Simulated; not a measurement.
## GaP: Born charges and dielectric tensor with PBEsol

Crystal: GaP.

```xyz
4
Lattice="3.8417 0.0000 0.0000 -1.9209 3.3270 0.0000 0.0000 0.0000 6.3329" Properties=species:S:1:pos:R:3 pbc="T T T"
Ga    0.0000    2.2180    0.0003
Ga    1.9209    1.1090    3.1668
P     0.0000    2.2180    2.3682
P     1.9209    1.1090    5.5346
```

Measurements of this composition are mostly on another form, of space group No. 216.

| Quantity | Value |
| --- | --- |
| Program | unnamed code |
| Task | Born charges and dielectric tensor |
| Functional | PBEsol |
| Potentials or basis | built-in PAW |
| Cutoff | 420 eV (not typed: the program's choice for these potentials) |
| k mesh | 8 × 8 × 4 |
| Occupations | fixed |
| Spin | no spin polarisation |

```yaml
Band_gap_on_the_k_mesh: 1.27 eV, direct
Electronic_dielectric_tensor_diagonal: 10.28, 10.28, 10.70
Born_charges_mean_of_the_diagonal: Ga +2.06; P -2.06 e
```

Levels at points of the mesh, in eV from the valence-band top:
| k point | band 14 | band 15 | band 16 | band 17 | band 18 | band 19 | band 20 | band 21 | band 22 |
| --- | --- | --- | --- | --- | --- | --- | --- | --- | --- |
| (0.00, 0.00, 0.00) | -1.26 | -1.26 | -0.19 | 0.00 | 0.00 | 1.27 | 1.76 | 3.58 | 3.58 |
| (0.00, 0.00, -0.50) | -4.06 | -0.71 | -0.71 | -0.71 | -0.71 | 2.05 | 2.05 | 4.34 | 4.34 |
| (0.00, -0.50, 0.00) | -5.72 | -4.26 | -2.78 | -2.52 | -1.22 | 1.41 | 2.79 | 3.70 | 4.55 |
| (0.00, -0.50, -0.50) | -6.77 | -2.21 | -2.21 | -2.13 | -2.13 | 1.58 | 1.58 | 2.93 | 2.93 |
| (-0.50, 0.00, 0.00) | -5.72 | -4.26 | -2.78 | -2.52 | -1.22 | 1.41 | 2.79 | 3.70 | 4.55 |
| (-0.50, 0.00, -0.50) | -6.77 | -2.21 | -2.21 | -2.13 | -2.13 | 1.58 | 1.58 | 2.93 | 2.93 |

Electronic dielectric tensor:
```
10.28  0.00  0.00
 0.00 10.28  0.00
 0.00  0.00 10.70
```

Born effective charge tensors (e):
atom 1, Ga
```
2.01 0.00 0.00
0.00 2.01 0.00
0.00 0.00 2.18
```
atom 2, Ga
```
2.01 0.00 0.00
0.00 2.01 0.00
0.00 0.00 2.18
```
atom 3, P
```
-2.01  0.00  0.00
 0.00 -2.01  0.00
 0.00  0.00 -2.18
```
atom 4, P
```
-2.01  0.00  0.00
 0.00 -2.01  0.00
 0.00  0.00 -2.18
```

Wall time 2.4 min on 2 threads of Intel(R) Xeon(R) Processor @ 2.70GHz, on a shared host, peak memory 1.6 GiB.

 A hybrid or GW would open this gap; PBEsol tends to underestimate it.
